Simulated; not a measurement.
## SrAl₂H₂: frozen-core PAW against all-electron methods

```xyz
5
Lattice="4.5253 0.0000 0.0000 -2.2626 3.9190 0.0000 0.0000 0.0000 4.7214" Properties=species:S:1:pos:R:3 pbc="T T T"
Sr    0.0000    0.0000    0.0000
Al    0.0000    2.6127    2.1667
Al    2.2626    1.3063    2.5547
H     0.0000    2.6127    0.4608
H     2.2626    1.3063    4.2606
```

Atom numbers follow the list: Sr1, Al2, Al3, H4, H5.

The cell is COD entry 1521079, as deposited and not checked against the literature; nothing was relaxed.

All numbers are computed: DFT, PBE, PAW with the program's default frozen-core files, scalar-relativistic; DFT, PBE, all-electron PAW with datasets made for the crystal, scalar-relativistic; DFT, PBE, all-electron LAPW, scalar-relativistic.

For PAW: a Γ-centred 5×5×4 k mesh, Fermi–Dirac smearing of 0.03 eV, cutoff 420 eV, no spin polarisation; the mesh is coarse along some axis. The crystal-made all-electron datasets (AE datasets) take a cutoff of 260 eV at this cell. LAPW targets a basis error of 1 meV/atom. The runs share mesh, smearing and spin set-up. Plane-wave (PAW) pressures include the program's estimate of the Pulay term.

Stress and pressure are positive in compression.

Spin–orbit coupling is left out, which moves gradients at and beside heavy atoms by some per cent and at worst by a factor of two.

In a metal, gradients converge slowly with the k mesh: the values move by tens of per cent from one mesh to another, at times in sign, so only the comparison on one mesh counts.

Levels count from the Fermi level.

| quantity | PAW | AE datasets | LAPW |
| --- | --- | --- | --- |
| pressure (GPa) | 0.26 | 0.22 | 0.22 |
| force on Al2, z (eV/Å) | 0.117 | 0.111 | 0.111 |
| force on H4, z (eV/Å) | -0.075 | -0.070 | -0.070 |
| highest filled level at Γ (eV) | -0.475 | -0.477 | -0.477 |
| lowest empty level at Γ (eV) | 0.451 | 0.450 | 0.450 |
| highest filled level at H (eV) | -2.130 | -2.134 | -2.134 |
| lowest empty level at H (eV) | 1.512 | 1.515 | 1.515 |
| highest filled level at L (eV) | -1.304 | -1.307 | -1.307 |
| lowest empty level at L (eV) | 1.437 | 1.438 | 1.438 |
| field gradient Vzz at Sr1 (10²¹ V/m²) | 1.58 | 1.56 | – |
| field gradient Vzz at Al2 (10²¹ V/m²) | 1.73 | 1.77 | – |
| field gradient Vzz at H4 (10²¹ V/m²) | 0.59 | 0.58 | – |

PAW's pressure differs from the LAPW value by +0.04 GPa.

Cost: 3 timed runs behind this (inputs of 5 atoms) took 18 to 67 s of wall time each, on 2 threads (processor not recorded). The program was a development build.
